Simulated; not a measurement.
Debugging a convergence test of the plane-wave cutoff of CdSe, space group Fm-3m (unnamed code's Python interface).

The cells in order, each with its output:

**Cell 1**
```python
import dft as az
from ase import Atoms
import pandas as pd

atoms = Atoms(
    ['Cd', 'Se'],
    scaled_positions=[
        (0.0, 0.0, 0.0),
        (0.5, 0.5, 0.5),
    ],
    cell=[
        (0.0, 2.873958, 2.873958),
        (2.873958, 0.0, 2.873958),
        (2.873958, 2.873958, 0.0),
    ],
    pbc=True,
)
xtal = az.Crystal.from_ase(atoms)
```

**Cell 2**
```python
xtal.resolved().tree()['lattice']
```
Output:
```text
((0.0, 2.873958, 2.873958), (2.873958, 0.0, 2.873958), (2.873958, 2.873958, 0.0))
```

**Cell 3**
```python
model = (
    xtal.calculation()
    .functional('pbesol')
    .occupations('fixed')
    .kpoints(6)
    .scf(tolerance=1e-10)
    .band_table()
)
```

**Cell 4**
```python
rows = []
for value in [250, 300, 350, 400]:
    report = model.basis(value).run(threads=1, backend='cpu').report
    rows.append((value, report['free_energy_ev'] / len(report['lattice']['sites']), report['n_iterations'], report['gap_by_band_count_ev'], report['n_pw']))
```
Output:
```text
DeckWarning: basis.ecutwfc = 250 eV is below the records' recommended 420 eV, and the density's cutoff is lower with it unless basis.ecutrho_ratio is high enough to keep the records' density cutoff: compare with a run at a higher cutoff
RunWarning: iter 1: σ=0 fill of 18 bands saw a band overlap (occupied 9.9275 eV > unoccupied 9.3778 eV) — on an unconverged iterate often a transient of an unconverged empty band; one that stands at the close is told there (band_overlap_at_count); if the run [...]
RunWarning: the bands overlap at the fill by count (18 filled at each k-point of a channel): the highest filled level, 9.829038 eV at k-index 8, stands 0.4875 eV over the lowest empty one, 9.341507 eV at k-index 12, so that a fill of the lowest levels lies [...]
DeckWarning: basis.ecutwfc = 300 eV is below the records' recommended 420 eV, and the density's cutoff is lower with it unless basis.ecutrho_ratio is high enough to keep the records' density cutoff: compare with a run at a higher cutoff
DeckWarning: basis.ecutwfc = 350 eV is below the records' recommended 420 eV, and the density's cutoff is lower with it unless basis.ecutrho_ratio is high enough to keep the records' density cutoff: compare with a run at a higher cutoff
DeckWarning: basis.ecutwfc = 400 eV is below the records' recommended 420 eV, and the density's cutoff is lower with it unless basis.ecutrho_ratio is high enough to keep the records' density cutoff: compare with a run at a higher cutoff
```

**Cell 5**
```python
table = pd.DataFrame(rows, columns=['cutoff (eV)', 'F/atom (eV)', 'iterations', 'gap by band count (eV)', 'plane waves'])
table.round(5)
```
Output:
```text
   cutoff (eV)  F/atom (eV)  iterations  gap by band count (eV)  plane waves
0          250  -6803.62089           8                -0.48753          411
1          300  -6804.51088           7                -0.50658          537
2          350  -6804.58163           8                -0.51445          725
3          400  -6804.58352           8                -0.51516          869
```

**Cell 6**
```python
# differences from the last row
for row in rows[:-1]:
    shift = 1000 * (row[1] - rows[-1][1])
    print(f'{row[0]}: {shift:+.2f} meV/atom' + ('  (within 5 meV)' if abs(shift) < 5 else ''))
```
Output:
```text
250: +962.63 meV/atom
300: +72.64 meV/atom
350: +1.89 meV/atom  (within 5 meV)
```

No error stopped it. What is wrong with the input all the same?

The fault: fixed occupations, though the bands overlap at this level of theory. The correction:

```diff
--- before
+++ after
@@
     .functional('pbesol')
-    .occupations('fixed')
+    .occupations('fermi_dirac', width=0.05)
     .kpoints(6)
     .scf(tolerance=1e-10)
-    .band_table()
 )
@@
     report = model.basis(value).run(threads=1, backend='cpu').report
-    rows.append((value, report['free_energy_ev'] / len(report['lattice']['sites']), report['n_iterations'], report['gap_by_band_count_ev'], report['n_pw']))
+    rows.append((value, report['free_energy_ev'] / len(report['lattice']['sites']), report['n_iterations'], report['n_pw']))
 
 # %%
-table = pd.DataFrame(rows, columns=['cutoff (eV)', 'F/atom (eV)', 'iterations', 'gap by band count (eV)', 'plane waves'])
+table = pd.DataFrame(rows, columns=['cutoff (eV)', 'F/atom (eV)', 'iterations', 'plane waves'])
 table.round(5)
```

Run as a notebook:

(earlier cells as before)

**Cell 3**
```python
model = (
    xtal.calculation()
    .functional('pbesol')
    .occupations('fermi_dirac', width=0.05)
    .kpoints(6)
    .scf(tolerance=1e-10)
)
```

**Cell 4**
```python
rows = []
for value in [250, 300, 350, 400]:
    report = model.basis(value).run(threads=1, backend='cpu').report
    rows.append((value, report['free_energy_ev'] / len(report['lattice']['sites']), report['n_iterations'], report['n_pw']))
```
Output:
```text
DeckWarning: basis.ecutwfc = 250 eV is below the records' recommended 420 eV, and the density's cutoff is lower with it unless basis.ecutrho_ratio is high enough to keep the records' density cutoff: compare with a run at a higher cutoff
DeckWarning: basis.ecutwfc = 300 eV is below the records' recommended 420 eV, and the density's cutoff is lower with it unless basis.ecutrho_ratio is high enough to keep the records' density cutoff: compare with a run at a higher cutoff
DeckWarning: basis.ecutwfc = 350 eV is below the records' recommended 420 eV, and the density's cutoff is lower with it unless basis.ecutrho_ratio is high enough to keep the records' density cutoff: compare with a run at a higher cutoff
DeckWarning: basis.ecutwfc = 400 eV is below the records' recommended 420 eV, and the density's cutoff is lower with it unless basis.ecutrho_ratio is high enough to keep the records' density cutoff: compare with a run at a higher cutoff
```

**Cell 5**
```python
table = pd.DataFrame(rows, columns=['cutoff (eV)', 'F/atom (eV)', 'iterations', 'plane waves'])
table.round(5)
```
Output:
```text
   cutoff (eV)  F/atom (eV)  iterations  plane waves
0          250  -6803.62980           9          411
1          300  -6804.52014           8          537
2          350  -6804.59103           7          725
3          400  -6804.59293           8          869
```

**Cell 6**
```python
# differences from the last row
for row in rows[:-1]:
    shift = 1000 * (row[1] - rows[-1][1])
    print(f'{row[0]}: {shift:+.2f} meV/atom' + ('  (within 5 meV)' if abs(shift) < 5 else ''))
```
Output:
```text
250: +963.13 meV/atom
300: +72.79 meV/atom
350: +1.90 meV/atom  (within 5 meV)
```

For a metal this k-point mesh is coarse: on a finer one energies can move by several to tens of meV an atom and pressures by half a GPa or more, differences at one mesh by less. This is a high-temperature or high-pressure form, not the ambient phase. This cell is a computed structure, which may not be the phase found in nature. Warnings are shown shortened and without file and line. Shifts are counted from the last row, which is itself no proven limit. Wall time of the script: 3 s on 1 thread of Intel(R) Xeon(R) Processor @ 2.30GHz (shared host), peak memory 0.53 GiB.
